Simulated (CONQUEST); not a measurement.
TiC under changes of volume

One of the cells (10.158 Å³/atom); the others are scaled copies at fixed shape and fractional positions:

```xyz
4
Lattice="3.0628 0.0000 0.0000 0.0000 3.0628 0.0000 0.0000 0.0000 4.3314" Properties=species:S:1:pos:R:3 pbc="T T T"
Ti    0.0000    0.0000    0.0000
Ti    1.5314    1.5314    2.1657
C     0.0000    0.0000    2.1657
C     1.5314    1.5314    0.0000
```

The cell is a database's computed one.

| Item | Value |
| --- | --- |
| Program | CONQUEST 1.3 |
| Functional | PBE |
| Potentials or basis | PseudoDojo NC PBE, DZP, grid of 32 × 32 × 48 points |
| k mesh | 6 × 6 × 5 |
| Occupations | fermi-dirac, width 0.05 eV |
| Spin | no spin polarisation |

```tsv
volume (Å³/atom)	energy over the lowest point (meV/atom)	pressure (GPa)
9.548	39.84	19.9
9.752	18.88	13.7
9.955	5.64	7.3
10.158	0.00	1.9
10.361	0.30	-2.4
10.564	?	?
10.767	19.08	-11.2
```

Question: What does the run at 10.564 Å³/atom give?

Answer: Energy over the lowest point 6.96 meV/atom; pressure -7.7 GPa.

Worked out: A Birch-Murnaghan fit of order 3 (a polynomial in V^(-2/3)) to the other rows has its minimum at 10.24 Å³/atom with B0 = V·E''(V) = 251 GPa and B' = 3.4. It gives 6.98 meV/atom at 10.564 Å³/atom, against the run's 6.96, and -dE/dV = -7.4 GPa, against -7.7.

Energies are extrapolated to zero smearing.

Caveats: the basis of atomic orbitals isn't converged, which shifts pressures, moduli and gaps; the run breaks the cell's symmetry a little (some runs).

Run times: 7 timed runs behind this (PBE equation of state) took 2 to 2.9 min of wall time each (median 2.5 min), on one thread of Intel Xeon Platinum 8559C (Emerald Rapids). Launch command: `Conquest`. The hosts were shared, so the times are rough.
